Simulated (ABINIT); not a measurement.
Here is an ABINIT 10.8.3 (patched build) calculation.

File run.abi:

```
# Pseudopotentials
pp_dirpath "./"
pseudos "Hf.LDA_PW-JTH.xml, S.LDA_PW-JTH.xml"

# Structure
acell 3*1.0 Angstrom
rprim
     3.6396641800     0.0000000000     0.0000000000
    -1.8198320900     3.1520416411     0.0000000000
     0.0000000000     0.0000000000     6.0555624700
ntypat 2
znucl 72 16
natom 3
typat 1 2 2
xcart
     0.0000000000     0.0000000000     0.0000000000
    -0.0000000002     2.1013610942     1.4294031071
     1.8198320902     1.0506805469     4.6261593629 Angstrom

# Plane-wave basis
ecut 20.0
pawecutdg 40.0

# k points
kptopt 1
ngkpt 6 6 4
nshiftk 1
shiftk 0.0 0.0 0.0

# Exchange and correlation
ixc 7

# Bands and occupations
nband 16
occopt 3
tsmear 0.05 eV

# SCF cycle
nstep 100
tolvrs 1.0e-9

# Output
iomode 3
prtwf 0
prteig 0
prtebands 0
enunit 1
prtden 1
prtvha 1
prtvclmb 1
prtpot 1
```

Potentials or basis: JTH PAW LDA v2.0.

Launch:

```bash
$ abinit run.abi > log 2>&1
```

Problem. What does it give for the largest force?

Solution. 0.271 eV/Å.

Problem. Estimate the pressure.

Solution. -4.2 GPa.

Stress tensor (GPa, compression positive):
```
-4.74  0.00  0.00
 0.00 -4.74  0.00
 0.00  0.00 -3.23
```

Caveat: spin-orbit coupling is left out, which moves the levels of the heavy elements.

**Measured values to compare with.**

“Stress-Tuned Optical Transitions in Layered 1T-MX2 (M=Hf, Zr, Sn; X=S, Se) Crystals”, 2022, pmc:9565717 quotes, for a bulk crystal of HfS2: band gap 1.96 eV (indirect).

Against the measured gap of HfS2, 1.96 eV (indirect; quoted in “Stress-Tuned Optical Transitions in Layered 1T-MX2 (M=Hf, Zr, Sn; X=S, Se) Crystals”, 2022, pmc:9565717), the calculated 1.06 eV is off by -0.90 eV. Spin-orbit coupling on Hf is left out. The value is that of LDA on a finite k mesh, which can miss the band edges, without temperature or zero-point motion. Semilocal functionals fall short of measured gaps as a rule. The cell is a database's relaxed one, not the measured one, which moves gaps too.

The LDA single point behind this (3 atoms in its input) took 21 s on one thread of Arm Neoverse V2. The host was shared with other jobs, which can slow a run.
